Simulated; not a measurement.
**CuO under changes of volume**

One of the cells (9.482 Å³/atom); the others are scaled copies at fixed shape and fractional positions:

```
Cu O
1.0
     0.00000    2.11656    2.11656
     2.11656    0.00000    2.11656
     2.11656    2.11656    0.00000
Cu O
1 1
Direct
  0.02950 0.02810 0.90803
  0.47050 0.47190 0.59197
```

The cell comes from a database or a generator and needn't be the stable form of this composition.

- Program: an electronic-structure code
- Functional: RPBE
- Potentials or basis: built-in PAW
- Cutoff: 420 eV (not typed: the program's choice for these potentials)
- k mesh: 11 × 11 × 11
- Occupations: fermi-dirac, width 0.05 eV
- Spin: no spin polarisation

```csv
volume (Å³/atom),energy over the lowest point (meV/atom),pressure (GPa),largest force (eV/Å)
8.913,177.76,41.4,1.533
9.103,132.69,35.1,1.354
9.292,94.65,29.5,1.189
9.482,?,?,?
9.671,36.95,19.8,0.893
9.861,16.15,15.7,0.760
10.051,0.00,12.0,0.637
```

Task: What does the run at 9.482 Å³/atom give?

Result: Energy over the lowest point 63.00 meV/atom; pressure 24.4 GPa; largest force 1.035 eV/Å.

Worked out: A Birch-Murnaghan fit of order 3 (a polynomial in V^(-2/3)) to the other rows has no minimum within the range. It gives 62.89 meV/atom at 9.482 Å³/atom, against the run's 63.00, and -dE/dV = 24.3 GPa, against 24.4.

Energies are extrapolated to zero smearing.

Caveats: an odd number of electrons without spin polarisation forces a metal; a magnetic or distorted state may lie lower; the run has no spin polarisation; the PAW data sets come from PBE, with cores solved anew for the run's functional, which leaves a small shift of forces and pressure.

Cost: 7 timed runs behind this (RPBE single point; inputs of 2 atoms) took 9.5 to 14 s of wall time each (median 10 s), on 2 threads of Arm Neoverse V1. Launch command: `dft run input.yaml --threads 2 --pin off --max-ram 5632MiB --backend cpu --events-out ev --progress --plain --runs-dir out`. The hosts were shared, so the times are rough. The program was a development build.
